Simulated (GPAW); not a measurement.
# LuH2 (Fm-3m) in GPAW: reference runs

Reference runs on LuH2: the cell as given and a disturbed copy.

Program: GPAW 26.7.0. These are calculated values, not measurements. Logs are shortened: lines on timing, memory, paths and dates and some standing lists are left out, and cuts for length are marked. The log counts tension as positive stress, the text compression.

## Step 1: The crystal as given

The structure is cubic, space group Fm-3m (No. 225). The conventional cell has a = 5.033 Å, b = 5.033 Å, c = 5.033 Å, α = 90.00°, β = 90.00°, γ = 90.00°. Lu (site symmetry m-3m) is surrounded by 8 H at 2.18 Å. H (site symmetry -43m) is surrounded by 4 Lu at 2.18 Å.

## Step 2: Single point, PBE

run.py

```python
from ase import Atoms
from ase.dft.bandgap import bandgap
from ase.io import write
from ase.units import Bohr, GPa
from gpaw import GPAW, PW
from gpaw.elf import elf_from_dft_calculation

atoms = Atoms(['Lu', 'H', 'H'],
              cell=[[0.0, 2.5165, 2.5165],
                    [2.5165, 0.0, 2.5165],
                    [2.5165, 2.5165, 0.0]],
              scaled_positions=[[0.0, 0.0, 0.0],
                                [0.75, 0.75, 0.75],
                                [0.25, 0.25, 0.25]],
              pbc=True)

calc = GPAW(mode=PW(800),
            xc='PBE',
            kpts={'size': (9, 9, 9), 'gamma': True},
            occupations={'name': 'fermi-dirac', 'width': 0.05},
            nbands=28,
            convergence={'density': 1e-05, 'energy': 1e-05},
            maxiter=150,
            txt='gpaw.txt')
atoms.calc = calc
energy = atoms.get_potential_energy()
forces = atoms.get_forces()
stress = atoms.get_stress()
calc.write('gs.gpw')
write('result.traj', atoms)
print(f'Energy: {energy:.6f} eV')
print('Forces (eV/A):')
print(forces.round(4))
print('Stress (GPa):', (stress / GPa).round(3))
print('Fermi level:', round(calc.get_fermi_level(), 4), 'eV')
print(f'Gap: {bandgap(calc)[0]:.4f} eV, direct: {bandgap(calc, direct=True)[0]:.4f} eV')

# fields on the real-space grid
write('density.cube', atoms, data=calc.get_pseudo_density() * Bohr**3)
write('potential.cube', atoms, data=calc.get_electrostatic_potential())
write('elf.cube', atoms, data=elf_from_dft_calculation(calc).data)
```

Potentials or basis: GPAW PAW data sets (gpaw-data 1.2.1), pw.

Command:

```bash
$ OMP_NUM_THREADS=1 python run.py
```

gpaw.txt:

```text
__  _  _
 | _ |_)|_||  |
 |__||  | ||/\| - 26.7.0

Input parameters:
  mode=PW(ecut=800.0),
  convergence={'density': 1e-05, 'energy': 1e-05},
  kpts=MonkhorstPack(size=(9, 9, 9), gamma=True),
  maxiter=150,
  nbands=28,
  occupations=Occupations(name='fermi-dirac', width=0.05),
  xc=XC(name='PBE')

Diagonalizing LCAO Hamiltonian
Converting LCAO to pw mode

                   H

           H

       Lu

Atoms  # Å, Bohr magnetons
|   | symbol |        x |        y |        z |    initial magnetic moments |
|---|--------|----------|----------|----------|-----------------------------|
| 0 |     Lu | 0.000000 | 0.000000 | 0.000000 | ( 0.0000,  0.0000,  0.0000) |
| 1 |      H | 3.774750 | 3.774750 | 3.774750 | ( 0.0000,  0.0000,  0.0000) |
| 2 |      H | 1.258250 | 1.258250 | 1.258250 | ( 0.0000,  0.0000,  0.0000) |

Unit cell  # Å
| periodic |        x |        y |        z |  lengths |    angles |
|----------|----------|----------|----------|----------|-----------|
|      yes | 0.000000 | 2.516500 | 2.516500 | 3.558868 | 60.000000 |
|      yes | 2.516500 | 0.000000 | 2.516500 | 3.558868 | 60.000000 |
|      yes | 2.516500 | 2.516500 | 0.000000 | 3.558868 | 60.000000 |

Number of symmetries: 48
Symmetry operations  # r_c * U_cc + t_c -> r_c
|    | kind |            matrix            |
|----|------|------------------------------|
|  0 |  σ   |  1, 0, 0,  1, 0,-1,  1,-1, 0 |
|  1 |  C2  |  1, 0, 0,  1,-1, 0,  1, 0,-1 |
|  2 |  E   |  1, 0, 0,  0, 1, 0,  0, 0, 1 |
|  3 |  σ   |  1, 0, 0,  0, 0, 1,  0, 1, 0 |
|  4 |  C4  |  1, 0,-1,  1, 0, 0,  1,-1, 0 |
|  5 |  S6  |  1, 0,-1,  1,-1, 0,  1, 0, 0 |
|  6 |  σ   |  1, 0,-1,  0, 1,-1,  0, 0,-1 |
|  7 |  C3  |  1, 0,-1,  0, 0,-1,  0, 1,-1 |
|  8 |  S6  |  1,-1, 0,  1, 0, 0,  1, 0,-1 |
|  9 |  C4  |  1,-1, 0,  1, 0,-1,  1, 0, 0 |
| 10 |  C3  |  1,-1, 0,  0,-1, 1,  0,-1, 0 |
| 11 |  σ   |  1,-1, 0,  0,-1, 0,  0,-1, 1 |
| 12 |  σ   |  0, 1, 0,  1, 0, 0,  0, 0, 1 |
| 13 |  C4  |  0, 1, 0,  0, 1,-1, -1, 1, 0 |
| 14 |  C3  |  0, 1, 0,  0, 0, 1,  1, 0, 0 |
| 15 |  S6  |  0, 1, 0, -1, 1, 0,  0, 1,-1 |
| 16 |  C2  |  0, 1,-1,  1, 0,-1,  0, 0,-1 |
| 17 |  σ   |  0, 1,-1,  0, 1, 0, -1, 1, 0 |
| 18 |  S4  |  0, 1,-1,  0, 0,-1,  1, 0,-1 |
| 19 |  C4  |  0, 1,-1, -1, 1, 0,  0, 1, 0 |
| 20 |  C3  |  0, 0, 1,  1, 0, 0,  0, 1, 0 |
| 21 |  σ   |  0, 0, 1,  0, 1, 0,  1, 0, 0 |
| 22 |  S6  |  0, 0, 1,  0,-1, 1, -1, 0, 1 |
| 23 |  C4  |  0, 0, 1, -1, 0, 1,  0,-1, 1 |
| 24 |  S4  |  0, 0,-1,  1, 0,-1,  0, 1,-1 |
| 25 |  C3  |  0, 0,-1,  0, 1,-1,  1, 0,-1 |
| 26 |  C2  |  0, 0,-1,  0,-1, 0, -1, 0, 0 |
| 27 |  S6  |  0, 0,-1, -1, 0, 0,  0,-1, 0 |
| 28 |  S4  |  0,-1, 1,  1,-1, 0,  0,-1, 0 |
| 29 |  C4  |  0,-1, 1,  0, 0, 1, -1, 0, 1 |
| 30 |  C2  |  0,-1, 1,  0,-1, 0,  1,-1, 0 |
| 31 |  σ   |  0,-1, 1, -1, 0, 1,  0, 0, 1 |
| 32 |  C3  |  0,-1, 0,  1,-1, 0,  0,-1, 1 |
| 33 |  S6  |  0,-1, 0,  0, 0,-1, -1, 0, 0 |
| 34 |  S4  |  0,-1, 0,  0,-1, 1,  1,-1, 0 |
| 35 |  C2  |  0,-1, 0, -1, 0, 0,  0, 0,-1 |
| 36 |  C2  | -1, 1, 0,  0, 1, 0,  0, 1,-1 |
| 37 |  S6  | -1, 1, 0,  0, 1,-1,  0, 1, 0 |
| 38 |  S4  | -1, 1, 0, -1, 0, 1, -1, 0, 0 |
| 39 |  C3  | -1, 1, 0, -1, 0, 0, -1, 0, 1 |
| 40 |  S6  | -1, 0, 1,  0, 0, 1,  0,-1, 1 |
| 41 |  C2  | -1, 0, 1,  0,-1, 1,  0, 0, 1 |
| 42 |  C3  | -1, 0, 1, -1, 1, 0, -1, 0, 0 |
| 43 |  S4  | -1, 0, 1, -1, 0, 0, -1, 1, 0 |
| 44 |  C2  | -1, 0, 0,  0, 0,-1,  0,-1, 0 |
| 45 |  i   | -1, 0, 0,  0,-1, 0,  0, 0,-1 |
[... 63 lines left out ...]
    |   5p |  6.000 |     -31.661 |    1.164 |
    |   6p |  0.000 |      -1.345 |    1.164 |
    |   5d |  1.000 |      -1.749 |    1.164 |
    |   4f | 14.000 |      -9.614 |    1.164 |
    |    d |        |      25.463 |    1.164 |
    |    f |        |      17.597 |    1.164 |

    Using partial waves for Lu as LCAO basis

  H:
    name:    Hydrogen
    Z:       1.0
    valence: 1
    core:    0
    charge:  0.0  # [|e|]
    compensation charges:
      type: gauss
      rc: 0.15  # [Å]
      lmax: 2
    cutoffs:
      filter: 0.85  # [Å]
      core: 0.53  # [Å]
    projectors
    | kind |    occ | energy [eV] | rcut [Å] |
    |------|--------|-------------|----------|
    |   1s |  1.000 |      -6.494 |    0.476 |
    |    s |        |      20.717 |    0.476 |
    |    p |        |       0.000 |    0.476 |

    Using partial waves for H as LCAO basis

Reference energy: -396312.215472  # eV

eigensolver:
  PPCG
  Converge bands: occupied
  niter=2

density mixing:
  MSR1-Mixer
  Pratt-step length: 0.05
  Maximum mixing coefficient: 0.75
  Old densities: 10
  SVD Regularization: 0.005
  Good broyden scale: 1.0
  Trust region scale: 1.0
  Backstep threshold: 4.0
  History deletion threshold: 6.0
  Fourier metric: weight=20.0, sigma=0.015

occupation numbers:
  Fermi-Dirac:
    width: 0.0500  # eV

poisson solver:
  ecut: 6400.0  # eV

xc functional:
  name: PBE with 2 nearest neighbor stencil

convergence criteria:
- Maximum integral of absolute [dens]ity change: 1e-05 electrons / valence electron
- Maximum [total energy] change in last 3 cyles: 1e-05 eV / valence electron
- Maximum integral of absolute [eigenst]ate change: 4e-08 eV^2 / valence electron
maximum number of iterations: 150

SCF iterations
|iter     | |      energy | eigst |  dens |
|---------|-|-------------|-------|-------|
|iter:   1| |  -13.633045 | -0.69 |       |
|iter:   2| |  -13.477436 | -3.14 | -1.30 |
|iter:   3| |  -12.802313 | -1.82 | -1.33 |
|iter:   4| |  -12.783657 | -2.84 | -2.00 |
|iter:   5| |  -12.784520 | -4.41 | -2.76 |
|iter:   6| |  -12.784609 | -4.96 | -3.04 |
|iter:   7| |  -12.784607c| -6.88 | -4.15 |
|iter:   8| |  -12.784606c| -7.28 | -4.44 |
|iter:   9| |  -12.784606c| -8.13c| -5.56c|

Converged in 9 steps
Energy contributions relative to reference atoms: (reference = -396312.215472)

Energy contributions:
  Kinetic:           5.423554
  Coulomb:          -5.850166
  Zero:             -0.145070
  External:          0.000000
  Xc:              -12.209610
  Entropy:          -0.006629
  Spinorbit:         0.000000
  ----------------------------
  Free energy:     -12.787921
  Extrapolated:    -12.784606

dipole moment: (-23.062013, -23.062013, -23.062013)  # |e|*Ang

Fermi level: 8.244
Eigenvalues  # (at kpt = [0.000, 0.000, 0.000])
| band index |      eig [eV] | occ [0-2] |
|------------|---------------|-----------|
|          0 |       -47.997 |     2.000 |
|        ... |               |           |
|          5 |         3.024 |     2.000 |
|          6 |         3.333 |     2.000 |
|          7 |         3.333 |     2.000 |
|          8 |         3.333 |     2.000 |
|          9 |         3.400 |     2.000 |
|         10 |         3.400 |     2.000 |
[... 8 lines left out ...]
|         19 |        20.547 |     0.000 |
|         20 |        20.547 |     0.000 |
|        ... |               |           |
|         27 |        29.708 |     0.000 |

No gap
No difference between direct/indirect transitions

Forces  # eV/Ang
|        x |        y |       z |
|----------|----------|---------|
| -0.00000 |  0.00000 | 0.00000 |  # Lu   0
| -0.00000 | -0.00000 | 0.00000 |  # H    1
|  0.00000 |  0.00000 | 0.00000 |  # H    2

Stress tensor  # eV/Ang^3
|        x |        y |        z |
|----------|----------|----------|
| 0.004040 | 0.000000 | 0.000000 |
| 0.000000 | 0.004040 | 0.000000 |
| 0.000000 | 0.000000 | 0.004040 |

# Writing to gs.gpw (mode='')
```

stdout:

```text
Energy: -12.784606 eV
Forces (eV/A):
[[-0.  0.  0.]
 [-0. -0.  0.]
 [ 0.  0.  0.]]
Stress (GPa): [0.647 0.647 0.647 0.    0.    0.   ]
Fermi level: 8.2442 eV
Gap: 0.0000 eV, direct: 0.0000 eV
```

It took 27 s on 1 thread of Arm Neoverse V2, shared host; peak memory 0.2 GiB.

What came out:

- Free energy: -12.7879 eV
- Pressure: -0.6 GPa
- Band gap on the k mesh: none (metal or under the smearing width)

Levels at points of the mesh, in eV from the Fermi level:
```csv
k point,band 11,band 12,band 13,band 14,band 15,band 16
"(0.00, 0.00, 0.00)",-4.84,-4.84,-0.61,1.44,1.44,1.44
```

Caveat: one-centre terms of the f shell are cut off.

## Step 3: Single point, PBE (atoms moved at random, drawn with an rms of 0.05 Å)

run.py

```python
from ase.dft.bandgap import bandgap
from ase.io import read, write
from ase.units import GPa
from gpaw import GPAW, PW

atoms = read('LuH2.xyz')

calc = GPAW(mode=PW(800),
            xc='PBE',
            kpts={'size': (9, 9, 9), 'gamma': True},
            occupations={'name': 'fermi-dirac', 'width': 0.05},
            nbands=28,
            convergence={'density': 1e-05, 'energy': 1e-05},
            maxiter=150,
            txt='gpaw.txt')
atoms.calc = calc
energy = atoms.get_potential_energy()
forces = atoms.get_forces()
stress = atoms.get_stress()
calc.write('gs.gpw')
write('result.traj', atoms)
print(f'Energy: {energy:.6f} eV')
print('Forces (eV/A):')
print(forces.round(4))
print('Stress (GPa):', (stress / GPa).round(3))
print('Fermi level:', round(calc.get_fermi_level(), 4), 'eV')
print(f'Gap: {bandgap(calc)[0]:.4f} eV, direct: {bandgap(calc, direct=True)[0]:.4f} eV')
```

LuH2.xyz

```xyz
3
Lattice="0.0000000000 2.5165000000 2.5165000000 2.5165000000 0.0000000000 2.5165000000 2.5165000000 2.5165000000 0.0000000000" Properties=species:S:1:pos:R:3 pbc="T T T"
Lu     0.0251700330      0.0157432240     -0.0388195290
H      3.7852941350      3.8349220315      3.7442475035
H      1.2913218430      1.2132398810      1.2538662570
```

Potentials or basis: GPAW PAW data sets (gpaw-data 1.2.1), pw.

Command:

```bash
$ OMP_NUM_THREADS=1 python run.py
```

gpaw.txt:

```text
__  _  _
 | _ |_)|_||  |
 |__||  | ||/\| - 26.7.0

Input parameters:
  mode=PW(ecut=800.0),
  convergence={'density': 1e-05, 'energy': 1e-05},
  kpts=MonkhorstPack(size=(9, 9, 9), gamma=True),
  maxiter=150,
  nbands=28,
  occupations=Occupations(name='fermi-dirac', width=0.05),
  xc=XC(name='PBE')

Diagonalizing LCAO Hamiltonian
Converting LCAO to pw mode

                   H

           H

       Lu

Atoms  # Å, Bohr magnetons
|   | symbol |        x |        y |         z |    initial magnetic moments |
|---|--------|----------|----------|-----------|-----------------------------|
| 0 |     Lu | 0.025170 | 0.015743 | -0.038820 | ( 0.0000,  0.0000,  0.0000) |
| 1 |      H | 3.785294 | 3.834922 |  3.744248 | ( 0.0000,  0.0000,  0.0000) |
| 2 |      H | 1.291322 | 1.213240 |  1.253866 | ( 0.0000,  0.0000,  0.0000) |

Unit cell  # Å
| periodic |        x |        y |        z |  lengths |    angles |
|----------|----------|----------|----------|----------|-----------|
|      yes | 0.000000 | 2.516500 | 2.516500 | 3.558868 | 60.000000 |
|      yes | 2.516500 | 0.000000 | 2.516500 | 3.558868 | 60.000000 |
|      yes | 2.516500 | 2.516500 | 0.000000 | 3.558868 | 60.000000 |

Number of symmetries: 1
Symmetry operations  # r_c * U_cc + t_c -> r_c
|   | kind |            matrix            |
|---|------|------------------------------|
| 0 |  E   |  1, 0, 0,  0, 1, 0,  0, 0, 1 |

BZ-sampling:
  Number of BZ points: 729
  Number of IBZ points: 365

  Monkhorst-Pack size: [9, 9, 9]
  Monkhorst-Pack shift: [0, 0, 0]

[... 111 lines left out ...]
  name: PBE with 2 nearest neighbor stencil

convergence criteria:
- Maximum integral of absolute [dens]ity change: 1e-05 electrons / valence electron
- Maximum [total energy] change in last 3 cyles: 1e-05 eV / valence electron
- Maximum integral of absolute [eigenst]ate change: 4e-08 eV^2 / valence electron
maximum number of iterations: 150

SCF iterations
|iter     | |      energy | eigst |  dens |
|---------|-|-------------|-------|-------|
|iter:   1| |  -13.619468 | -0.68 |       |
|iter:   2| |  -13.463175 | -3.14 | -1.30 |
|iter:   3| |  -12.785130 | -1.82 | -1.33 |
|iter:   4| |  -12.766487 | -2.85 | -2.00 |
|iter:   5| |  -12.767360 | -4.41 | -2.76 |
|iter:   6| |  -12.767447 | -4.98 | -3.05 |
|iter:   7| |  -12.767443c| -6.85 | -4.05 |
|iter:   8| |  -12.767443c| -7.63c| -4.51 |
|iter:   9| |  -12.767443c| -9.00c| -5.23c|

Converged in 9 steps
Energy contributions relative to reference atoms: (reference = -396312.215472)

Energy contributions:
  Kinetic:           5.450772
  Coulomb:          -5.852971
  Zero:             -0.144975
  External:          0.000000
  Xc:              -12.217010
  Entropy:          -0.006519
  Spinorbit:         0.000000
  ----------------------------
  Free energy:     -12.770702
  Extrapolated:    -12.767443

dipole moment: (0.449143, 0.273218, 22.391372)  # |e|*Ang

Fermi level: 8.240
Eigenvalues  # (at kpt = [0.000, 0.000, 0.000])
| band index |      eig [eV] | occ [0-2] |
|------------|---------------|-----------|
|          0 |       -47.997 |     2.000 |
|        ... |               |           |
|          5 |         3.025 |     2.000 |
|          6 |         3.333 |     2.000 |
|          7 |         3.334 |     2.000 |
|          8 |         3.334 |     2.000 |
|          9 |         3.396 |     2.000 |
|         10 |         3.400 |     2.000 |
[... 8 lines left out ...]
|         19 |        20.464 |     0.000 |
|         20 |        20.540 |     0.000 |
|        ... |               |           |
|         27 |        29.770 |     0.000 |

No gap
No difference between direct/indirect transitions

Forces  # eV/Ang
|        x |        y |        z |
|----------|----------|----------|
|  0.00535 | -0.05726 |  0.13719 |  # Lu   0
|  0.06500 | -0.23595 |  0.00475 |  # H    1
| -0.07036 |  0.29319 | -0.14189 |  # H    2

Stress tensor  # eV/Ang^3
|         x |        y |         z |
|-----------|----------|-----------|
|  0.003058 | 0.002887 | -0.010660 |
|  0.002887 | 0.003529 |  0.002690 |
| -0.010660 | 0.002690 |  0.003148 |

# Writing to gs.gpw (mode='')
```

stdout:

```text
Energy: -12.767443 eV
Forces (eV/A):
[[ 0.0053 -0.0573  0.1372]
 [ 0.065  -0.2359  0.0048]
 [-0.0704  0.2932 -0.1419]]
Stress (GPa): [ 0.49   0.565  0.504  0.431 -1.708  0.463]
Fermi level: 8.2401 eV
Gap: 0.0000 eV, direct: 0.0000 eV
```

Wall time 4.3 min (1 thread of Arm Neoverse V2, shared host); peak memory 0.59 GiB.

Results:

* Free energy: -12.7707 eV
* Pressure: -0.5 GPa
* Largest force: 0.333 eV/Å
* Band gap on the k mesh: none (metal or under the smearing width)

Forces in eV/Å, atoms in the order of the input:
```
Lu   0.005 -0.057  0.137
H    0.065 -0.236  0.005
H   -0.070  0.293 -0.142
```

Caveat: one-centre terms of the f shell are cut off.
